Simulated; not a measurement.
**MoS2: a single-point run**

Aim: a sound single-point run of MoS2. The structure is shown as the input types it.

Program: an electronic-structure code. Level of theory: density functional or hybrid calculation with the settings of its input, plane waves (as first typed). These are calculated values, not measurements.

5 further runs of the same task are left out: 1 for a known fault of the program, 4 that didn't finish.

**1. The system as given**

It takes space group R3m (No. 160, trigonal). The conventional cell has a = 3.175 Å, b = 3.175 Å, c = 18.582 Å, α = 90.00°, β = 90.00°, γ = 120.00°. Mo (site symmetry 3m) is surrounded by 6 S at 2.40 Å. Around S (site symmetry 3m) lie 3 Mo at 2.40 Å.

Coordinates:

```cif
data_structure
_symmetry_space_group_name_H-M 'P 1'
_symmetry_Int_Tables_number 1
_cell_length_a 6.4595
_cell_length_b 6.4595
_cell_length_c 6.4595
_cell_angle_alpha 28.455
_cell_angle_beta 28.455
_cell_angle_gamma 28.455
_cell_volume 54.08
loop_
_atom_site_label
_atom_site_type_symbol
_atom_site_fract_x
_atom_site_fract_y
_atom_site_fract_z
_atom_site_occupancy
Mo1 Mo 0.00010 0.00010 0.00010 1
S1 S 0.24979 0.24979 0.24979 1
S2 S 0.41711 0.41711 0.41711 1
```

**2. Running it**

File input.yaml:

```yaml
crystal:
  lattice:
    - [1.5875903418, 0.9165957112, 6.1939280997]
    - [-1.5875903418, 0.9165957112, 6.1939280997]
    - [0.0, -1.8331914224, 6.1939280997]
  atoms:
    - { symbol: Mo, position: [9.65174e-05, 9.65174e-05, 9.65174e-05] }
    - { symbol: S, position: [0.249790678, 0.249790678, 0.249790678] }
    - { symbol: S, position: [0.4171128046, 0.4171128046, 0.4171128046] }
kpoints:
  mp_grid: { grid: [6, 6, 6] }
hamiltonian:
  xc: pbe
scf:
  occupations: { method: fixed }
  n_extra_bands: 4
  convergence: { dr2_threshold: 1.0e-20 }
  max_iter: 53
output:
  forces: true
  stress: true
  eigenvalues: true
```

The run is started by

```
$ dft run input.yaml --threads 4 --pin off --max-ram 3686MiB --backend cpu --events-out ev --progress --plain --runs-dir out
```

**Question.** How will this run end, and is anything wrong with its input?

This run ends as converged. That alone doesn't make the input a sound one.

In the input, scf.convergence.dr2_threshold is 1.0e-20. What could go wrong: threshold needlessly tight. Once met, so tight a threshold does no harm; it costs cycles.

The test: delete scf.convergence.dr2_threshold (the default then holds).

Run times: of two timed runs behind this (inputs of 3 atoms), the shorter took 0.8 s of wall time and the longer 1.1 s, on 4 threads (processor not recorded). Among them: PBE single point, 0.8 s. The program was a development build.
